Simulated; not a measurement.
## Al2O3: the effect of strain

Al2O3:

```
Al O
1.0
     1.50084    0.86651    5.53605
    -1.50084    0.86651    5.53605
     0.00000   -1.73302    5.53605
Al O
2 3
Cartesian
  0.0000 0.0000 5.0944
  0.0000 0.0000 13.4038
  0.0000 0.0000 3.2136
  0.0000 0.0000 6.9401
  0.0000 0.0000 16.1402
```

Measurements of this composition are mostly on another form, of space group No. 167.

Alike in all runs:

```yaml
Program: an electronic-structure code
Task: relaxation of the atoms
Functional: PBE
Potentials_or_basis: built-in PAW
Cutoff: "420 eV (not typed: the program's choice for these potentials)"
k_mesh: 9 × 9 × 9
Occupations: fermi-dirac, width 0.05 eV
Spin: no spin polarisation
Kind_of_strain: uniaxial
```

Each run relaxes the cell or the atoms first.

```csv
strain,gap on the mesh (eV),pressure (GPa)
-0.04,4.49,17.5
-0.02,4.40,12.3
-0.01,4.35,9.9
0,?,?
0.01,4.25,5.5
0.02,4.20,3.6
0.04,4.08,0.2
```

Task: What does the run with strain 0 give?

Result: gap on the mesh 4.30 eV; pressure 7.6 GPa.

Worked out: A parabola through the other rows of the gap on the mesh, of slope -5.1 eV per unit of strain there, gives 4.30 eV, against the run's 4.30. A parabola through the other rows of the pressure, of slope -217 GPa per unit of strain there, gives 7.6 GPa, against the run's 7.6.

Caveats: odd divisions of the mesh miss points on the zone boundary, where band edges often lie, so the gap on the mesh can be too wide; the thresholds are loose for stress.

A k mesh can miss the band edges.

Time and hardware: 7 timed runs behind this (PBE relaxation; inputs of 5 atoms) needed 9.9 to 21 s of wall time each (median 13 s), on 2 threads of Arm Neoverse V1. Launch command: `dft run input.yaml --threads 2 --pin off --max-ram 5632MiB --backend cpu --events-out ev --progress --plain --runs-dir out`. The hosts were shared with other jobs. The program was a development build.
